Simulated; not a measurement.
The system is TiRu.

```xyz
2
Lattice="3.0670 0.0000 0.0000 0.0000 3.0670 0.0000 0.0000 0.0000 3.0670" Properties=species:S:1:pos:R:3 pbc="T T T"
Ru    0.0000    0.0000    0.0000
Ti    1.5335    1.5335    1.5335
```

Base run:

- Program: an electronic-structure code
- Functional: PBEsol0
- Potentials or basis: built-in PAW
- Cutoff: 420 eV (not typed: the program's choice for these potentials)
- k mesh: 5 × 5 × 5
- Occupations: fermi-dirac, width 0.05 eV
- Spin: no spin polarisation

Its results: band gap on the k mesh 0.73 eV, indirect (least direct gap 1.58 eV); pressure -7.0 GPa.

Question: The run is repeated on the same cell with these changes: functional from PBEsol0 to PBE0. What comes out?

Answer: Band gap on the k mesh 0.74 eV, indirect (least direct gap 1.61 eV); pressure -1.4 GPa.

Caveats: odd divisions of the mesh miss points on the zone boundary, where band edges often lie, so the gap on the mesh can be too wide; the PAW data sets come from PBE, with cores solved anew for the run's functional, which leaves a small shift of forces and pressure; the thresholds are loose for stress.

A k mesh can miss the band edges.

Wall times with 2 atoms in the input: PBE0 single point, 48 s; PBEsol0 single point, 48 s. They ran on 2 threads of AMD EPYC (Zen 3). Each time covers all that its run computed. The hosts were shared, so the times are rough. The program was a development build.
